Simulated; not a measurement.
Crystal: SrNbO3.

```
Nb Sr O
1.0
     4.06969    0.00000    0.00000
     0.00000    4.06969    0.00000
     0.00000    0.00000    4.06969
Nb Sr O
1 1 3
Direct
  0.00000 0.00000 0.00000
  0.50000 0.50000 0.50000
  0.50000 0.00000 0.00000
  0.00000 0.00000 0.50000
  0.00000 0.50000 0.00000
```

The cell comes from a database or a generator and needn't be the stable form of this composition.

* Program: an electronic-structure code
* Task: relaxation of cell and atoms
* Functional: PBEsol
* Potentials or basis: built-in PAW
* Cutoff: 420 eV (not typed: the program's choice for these potentials)
* k mesh: 7 × 7 × 7
* Occupations: fermi-dirac, width 0.05 eV
* Spin: no spin polarisation

At the start: volume 13.48 Å³/atom.

Q: Where does the relaxation end?

A: It ends after 7 steps and the volume is 12.97 Å³/atom (-3.8 %); space group Pm-3m (No. 221, to 0.05 Å).

Step by step:
```csv
step,energy change (eV),largest force (eV/Å),volume (Å³)
1,0.0000,0.0000,67.40
2,-0.0609,0.0000,64.18
3,-0.0631,0.0000,64.94
4,-0.0632,0.0000,64.90
5,-0.0557,0.0000,64.90
6,-0.0560,0.0000,64.83
7,-0.0558,0.0000,64.83
```

Final structure:
```cif
data_structure
_symmetry_space_group_name_H-M 'P 1'
_symmetry_Int_Tables_number 1
_cell_length_a 4.0172
_cell_length_b 4.0172
_cell_length_c 4.0172
_cell_angle_alpha 90.000
_cell_angle_beta 90.000
_cell_angle_gamma 90.000
_cell_volume 64.83
loop_
_atom_site_label
_atom_site_type_symbol
_atom_site_fract_x
_atom_site_fract_y
_atom_site_fract_z
_atom_site_occupancy
Nb1 Nb 0.00000 0.00000 0.00000 1
Sr1 Sr 0.50000 0.50000 0.50000 1
O1 O 0.50000 0.00000 0.00000 1
O2 O 0.00000 0.00000 0.50000 1
O3 O 0.00000 0.50000 0.00000 1
```

Caveat: the plane-wave basis is chosen anew once the cell has moved, so the energies of steps on either side of that aren't comparable; the pressure holds a Pulay correction of +0.6 GPa for the finite cutoff; an odd number of electrons without spin polarisation forces a metal; a magnetic or distorted state may lie lower; the PAW data sets come from PBE, with cores solved anew for the run's functional, which leaves a small shift of forces and pressure.

A run of the PBEsol cell relaxation behind this (5 atoms in its input) took 17 s of wall time on one thread of Intel Xeon at 2.3 GHz, with a peak memory of 0.41 GiB. The command was `dft run input.yaml --threads 1 --pin off --max-ram 3584MiB --backend cpu --events-out ev --progress --plain --runs-dir out`. The host was shared, so the time is rough. The program was a development build.
